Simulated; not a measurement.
**LiAg: computed DOS**

```
CELL_PARAMETERS angstrom
3.16800 0.00000 0.00000
0.00000 3.16800 0.00000
0.00000 0.00000 3.16800
ATOMIC_POSITIONS crystal
Li 0.00000 0.00000 0.00000
Ag 0.50000 0.50000 0.50000
```

The cell comes from COD entry 9008815, which wasn't checked; take it as a given geometry.

Computed with DFT, LDA, all-electron LAPW, scalar-relativistic.

Sampling and basis: a Γ-centred 13×13×13 k mesh, Fermi–Dirac smearing of 0.05 eV, basis error target 0.5 meV/atom, no spin polarisation.

**Question.** Where is the centre of the filled Ag 4d states between -14 eV and the top of the filled states?

**Answer.** -4.45 eV from the Fermi level.

**Question.** Tabulate the density of states.

**Answer.** States per eV and cell, averaged over 0.4 eV, from -6.2 to 6.0 eV, with energies (bin centres) from the Fermi level; empty bins are left out. The partial columns, the largest 3 alone, are projections on Löwdin-orthogonalised atomic shells (those that the program's projection atoms carry: the occupied ones and, for some elements, an empty d or f shell; other empty shells have no column), summed over atoms of an element. Weights on diffuse s and p shells depend on that basis and aren't pure angular character.
```tsv
E (eV)	total	Ag 4d	Ag 5s	Li 2s
-6.1	0.03	0.00	0.01	0.01
-5.7	0.25	0.04	0.11	0.09
-5.3	3.08	2.52	0.38	0.16
-4.9	7.69	7.09	0.35	0.20
-4.5	6.54	6.30	0.11	0.09
-4.1	6.16	6.00	0.10	0.05
-3.7	2.10	1.88	0.12	0.08
-3.3	0.62	0.38	0.13	0.09
-2.9	0.38	0.10	0.16	0.11
-2.5	0.40	0.09	0.19	0.11
-2.1	0.51	0.11	0.26	0.13
-1.7	0.52	0.09	0.29	0.11
-1.3	0.42	0.05	0.24	0.08
-0.9	0.37	0.03	0.20	0.08
-0.5	0.46	0.03	0.18	0.17
-0.1	0.52	0.03	0.16	0.22
0.3	0.70	0.03	0.14	0.25
0.7	0.66	0.03	0.12	0.22
1.1	0.62	0.02	0.10	0.19
1.5	0.57	0.02	0.09	0.15
1.9	0.52	0.01	0.07	0.12
2.3	0.47	0.01	0.06	0.09
2.7	0.45	0.01	0.08	0.07
3.1	0.41	0.01	0.08	0.05
3.5	0.37	0.01	0.09	0.04
3.9	0.37	0.01	0.09	0.04
4.3	0.47	0.01	0.09	0.06
4.7	0.59	0.01	0.09	0.09
5.1	0.62	0.01	0.10	0.12
5.5	0.60	0.01	0.08	0.11
5.9	0.54	0.00	0.06	0.08
```

Time and hardware: the run behind this (2 atoms in its input) took 18 s (wall time) on one thread of Arm Neoverse V2, with a peak memory of 0.34 GiB. Command: `dft run input.yaml --threads 1 --pin off --max-ram 3072MiB --backend cpu --events-out ev --progress --plain --runs-dir out`. The host was shared, and the program was a development build.
